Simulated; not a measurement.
**Na₂Te: course of a relaxation**

Computed with DFT PBEsol, scalar-relativistic, plane waves, PAW. (420 eV cutoff, 6×6×4 k-mesh, Gaussian smearing of 0.02 eV, no spin polarisation)

What was changed: biaxial strain in the a-b plane, c and atoms relaxed: -1.5 %.

Command:

```bash
dft run input.yaml --threads 1 --pin off --max-ram 2560MiB --backend cpu --events-out ev --progress --plain --runs-dir out
```

Input:

```yaml
crystal:
  lattice:
    - [3.5684144883, 3.5684144883, 0.0]
    - [-3.5684144883, 3.5684144883, 0.0]
    - [0.0, 0.0, 7.3107212563]
  atoms:
    - { symbol: Na, position: [0.0, 0.5, 0.75] }
    - { symbol: Na, position: [0.5, 0.0, 0.75] }
    - { symbol: Na, position: [0.5, 0.0, 0.25] }
    - { symbol: Na, position: [0.0, 0.5, 0.25] }
    - { symbol: Te, position: [0.0, 0.0, 0.0] }
    - { symbol: Te, position: [0.5, 0.5, 0.5] }
basis:
  ecutwfc: 420
kpoints:
  mp_grid: { grid: [6, 6, 4] }
hamiltonian:
  xc: pbesol
scf:
  occupations: { method: gaussian, width: 0.02 }
output:
  forces: true
  stress: true
  eigenvalues: true
relax:
  adjacent_minimum: "off"
  f_tol: 0.008
  max_steps: 40
  cell: { stress_tol: 0.015, fix: [a, b, gamma] }
```

F is the free energy. Steps run on the plane waves of an earlier cell, but the last one, and at times one on the way, on a freshly chosen basis, so a repeated geometry can differ a little in energy. The held parts of the cell keep their stress, so P needn't end at zero.

Steps:

```tsv
step	F − F(1) (eV)	largest force component (eV/Å)	V (Å³/atom)	P (GPa)
1	0.0000	0.000	31.031	0.46
2	-0.0001	0.000	31.082	0.42
3	-0.0002	0.000	31.126	0.39
4	-0.0002	0.000	31.126	0.39
```

Relaxed structure:

```
CELL_PARAMETERS angstrom
3.56841 3.56841 0.00000
-3.56841 3.56841 0.00000
0.00000 0.00000 7.33317
ATOMIC_POSITIONS crystal
Na 0.00000 0.50000 0.75000
Na 0.50000 0.00000 0.75000
Na 0.50000 0.00000 0.25000
Na 0.00000 0.50000 0.25000
Te 0.00000 0.00000 0.00000
Te 0.50000 0.50000 0.50000
```

The structure is tetragonal, space group I4/mmm (No. 139). Conventional cell: a = 5.047 Å, b = 5.047 Å, c = 7.333 Å, α = 90.00°, β = 90.00°, γ = 90.00°. Na (site symmetry -4m2) is surrounded by 4 Te at 3.12 Å and 6 Na at 3.57 to 3.67 Å. Around Te (site symmetry 4/mmm) lie 8 Na at 3.12 Å.

The run converged. It took 37 s on 1 thread of Intel(R) Xeon(R) Platinum 8375C CPU @ 2.90GHz (Ice Lake), with other jobs on the host, peak memory 0.56 GiB.